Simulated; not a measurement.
Crystal: YbAl3.

```
Yb Al
1.0
     4.29210    0.00000    0.00000
     0.00000    4.29210    0.00000
     0.00000    0.00000    4.29210
Yb Al
1 3
Cartesian
  0.0000 0.0000 0.0000
  2.1460 0.0000 2.1460
  2.1460 2.1460 0.0000
  0.0000 2.1460 2.1460
```

The cell comes from a database or a generator and needn't be the stable form of this composition.

Base run:

- Program: an electronic-structure code
- Functional: r2SCAN
- Potentials or basis: built-in PAW
- Cutoff: 500 eV
- Density cutoff: 2000 eV
- k mesh: 6 × 6 × 6
- Occupations: fermi-dirac, width 0.05 eV
- Spin: collinear spin, ferromagnetic start
- Starting moments: [1.0, 0.0, 0.0, 0.0] μB

Its results: band gap on the k mesh none (metal or under the smearing width); pressure -4.3 GPa; net moment 0.00 μB per cell.

Question: The run is repeated on the same cell with these changes: functional from r2SCAN to PBEsol; cutoff from 500 eV to 420 eV; density cutoff from 2000 eV to 1680 eV. What comes out?

Answer: Band gap on the k mesh none (metal or under the smearing width); pressure -5.0 GPa; net moment 0.00 μB per cell.

Caveats: spin-orbit coupling is left out, which moves the levels of the heavy elements; without U or exact exchange the f levels are misplaced, which can close gaps and shift moments and volumes; the PAW data sets come from PBE, with cores solved anew for the run's functional, which leaves a small shift of forces and pressure; the magnetic or orbital state may not be the lowest (some runs).

Not every run made on this cell is shown here.

Wall times with 4 atoms in the input: PBEsol band structure, 10 s on 2 threads of Arm Neoverse V2; r2SCAN band structure, 37 s on one thread of Intel Xeon at 2.3 GHz. Launch command of the longer: `dft run input.yaml --threads 1 --pin off --max-ram 3584MiB --backend cpu --events-out ev --progress --plain --runs-dir out`. Each time covers all that its run computed. The hosts were shared with other jobs. The program was a development build.
